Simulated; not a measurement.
**SrMg: moving Mg off its site**

SrMg, Pm-3m, a = 3.900 Å (as given, not relaxed at this level: 4.9 GPa). The structure is a COD entry; whether it is the stable form wasn't checked. The program: PBEsol, PAW, 420 eV, Γ-centred 12×12×12 mesh on 2 atoms, Gaussian smearing 0.15 eV; no spin polarisation.

```xyz
2
Lattice="3.9000 0.0000 0.0000 0.0000 3.9000 0.0000 0.0000 0.0000 3.9000" Properties=species:S:1:pos:R:3 pbc="T T T"
Sr    1.9500    1.9500    1.9500
Mg    0.0000    0.0000    0.0000
```

Atom 2 (Mg) moves by x along the unit vector (-0.577, -0.577, -0.577), with its periodic images; all else is held. y is the free energy of the cell over the start, F the force along the path summed over the moved atoms. Symmetry makes y even in x.

| x (Å) | y (meV) | F (eV/Å) |
| --- | --- | --- |
| -0.3000 | 147.5 | 1.01 |
| -0.1500 | 36.2 | 0.49 |
| 0.0000 | 0.0 | 0.00 |
| 0.0375 | 2.2 | -0.12 |
| 0.0750 | ? | ? |
| 0.1125 | 20.3 | -0.36 |
| 0.1875 | 56.7 | -0.61 |
| 0.2250 | 82.1 | -0.74 |
| 0.2625 | 112.3 | -0.87 |

Task: Fit y = c2 x² + c4 x⁴ to the energies of the other rows, give the force constant, and predict energy and force of the missing row.

Result: Least squares on the rows shown. y = 1598 x² + 453.5 x⁴. The force constant is 2 c2 = 3.20 eV/Å², for the cell as given, at 4.9 GPa (for all images moving together, not for a lone atom). With two atoms in a cubic cell this is the optical mode at Γ (in a metal it hangs on mesh and smearing): ω = 521.5 √(2 c2/μ) = 214 cm⁻¹ for μ = 19.03 u. The force −dy/dx at the missing row is -0.24 eV/Å (computed -0.24). At x = 0.0750 the fit asked for gives 9.0 meV. The run gave 9.0 meV, the same to the digits shown.

Timing: 9 of the runs behind this (PBEsol single point; inputs of 2 atoms) needed 4.8 to 15 s of wall time each (median 14 s), on one thread of Arm Neoverse V1 or Arm Neoverse V2. Launch command: `dft run input.yaml --threads 1 --pin off --max-ram 2560MiB --backend cpu --events-out ev --progress --plain --runs-dir out`. The hosts were shared, so the times are rough. The program was a development build.
